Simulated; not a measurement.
**SnF₄: frozen-core PAW against all-electron methods**

```
Sn F
1.0
    -2.02500    2.02500    3.96500
     2.02500   -2.02500    3.96500
     2.02500    2.02500   -3.96500
Sn F
1 4
Direct
  0.00000 0.00000 0.00000
  0.23700 0.23700 0.00000
  0.76300 0.76300 0.00000
  0.50000 0.00000 0.50000
  0.00000 0.50000 0.50000
```

Atom numbers follow the list: Sn1, F2, F3, F4, F5.

The conventional cell has a = 4.050 Å, b = 4.050 Å, c = 7.930 Å, α = 90.00°, β = 90.00°, γ = 90.00°. Around Sn (atom 1) lie 6 F at 1.88 to 2.02 Å. F (atom 2) has 1 Sn at 1.88 Å as nearest neighbours. F (atom 4) has 2 Sn at 2.02 Å as nearest neighbours.

The geometry is COD entry 1528582, unchecked; take it as a test cell.

No spin–orbit coupling, which matters for the heavy atoms here.

All numbers are computed: DFT, PBE, PAW with the program's default frozen-core files, scalar-relativistic; DFT, PBE, all-electron PAW with datasets made for the crystal, scalar-relativistic; DFT, PBE, all-electron LAPW, scalar-relativistic.

For PAW: a Γ-centred 6×6×8 k mesh, Fermi–Dirac smearing of 0.03 eV, cutoff 420 eV, no spin polarisation; this mesh doesn't keep the crystal's whole symmetry, which leaves small spurious terms. The crystal-made all-electron datasets (AE datasets) take a cutoff of 540 eV at this cell. LAPW targets a basis error of 1 meV/atom. The runs share mesh, smearing and spin set-up. Plane-wave (PAW) pressures include the program's estimate of the Pulay term.

Stress and pressure are positive in compression.

Levels count from the top of the valence band.

```json
{"quantity": "pressure (GPa)", "PAW": "8.46", "AE datasets": "8.43", "LAPW": "8.43"}
{"quantity": "stress xx (GPa)", "PAW": "8.35", "AE datasets": "8.32", "LAPW": "8.32"}
{"quantity": "stress zz (GPa)", "PAW": "8.67", "AE datasets": "8.67", "LAPW": "8.67"}
{"quantity": "force on F2, z (eV/Å)", "PAW": "0.649", "AE datasets": "0.648", "LAPW": "0.647"}
{"quantity": "band gap (eV)", "PAW": "3.561", "AE datasets": "3.566", "LAPW": "3.566"}
{"quantity": "highest filled level at Γ (eV)", "PAW": "-0.238", "AE datasets": "-0.238", "LAPW": "-0.238"}
{"quantity": "lowest empty level at Γ (eV)", "PAW": "3.561", "AE datasets": "3.566", "LAPW": "3.566"}
{"quantity": "highest filled level at S (eV)", "PAW": "-0.249", "AE datasets": "-0.249", "LAPW": "-0.249"}
{"quantity": "lowest empty level at S (eV)", "PAW": "5.947", "AE datasets": "5.955", "LAPW": "5.955"}
```

PAW's pressure differs from the LAPW value by +0.03 GPa.

Run times: 3 timed runs behind this (inputs of 5 atoms) took 15 to 34 s of wall time each, on 2 threads (processor not recorded). The program was a development build.
